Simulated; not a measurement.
Crystal: AlNi3.

```
Ni Al
1.0
     3.52305    0.00000    0.00000
     0.00000    3.52305    0.00000
     0.00000    0.00000    3.52305
Ni Al
3 1
Direct
  0.50000 0.50000 0.00000
  0.50000 0.00000 0.50000
  0.00000 0.50000 0.50000
  0.00000 0.00000 0.00000
```

The cell is a database's computed one.

Base run:

```yaml
Program: an electronic-structure code
Functional: r2SCAN
Potentials_or_basis: all-electron LAPW, scalar-relativistic
Cutoff: 286 eV
Density_cutoff: 1145 eV
Basis_error_allowed: 0.002 eV/atom
k_mesh: 8 × 8 × 8
Occupations: fermi-dirac, width 0.05 eV
Spin: collinear spin, ferromagnetic start
Starting_moments: "[1.0, 1.0, 1.0, 0.0] μB"
```

Its results: pressure 0.6 GPa; net moment 0.88 μB per cell; site moments Ni +0.34; Al -0.05 μB.

Task: After a change of settings the same cell gave: pressure -7.5 GPa; net moment 0.50 μB per cell; site moments Ni +0.18; Al -0.01 μB. Which change was it?
A. functional from r2SCAN to PBEsol; basis error allowed from 0.002 eV/atom to 0.001 eV/atom
B. functional from r2SCAN to LDA
C. functional from r2SCAN to PBEsol
D. functional from r2SCAN to PBE

Result: B.

Not every run made on this cell is shown here.

Wall times with 4 atoms in the input: PBEsol single point, 17 s; PBEsol band structure, 31 s; PBE band structure, 31 s; LDA band structure, 32 s; r2SCAN band structure, 47 s. They ran on 4 threads of Arm Neoverse N1 or Arm Neoverse V2. Each time covers all that its run computed. The hosts were shared, and the program was a development build.
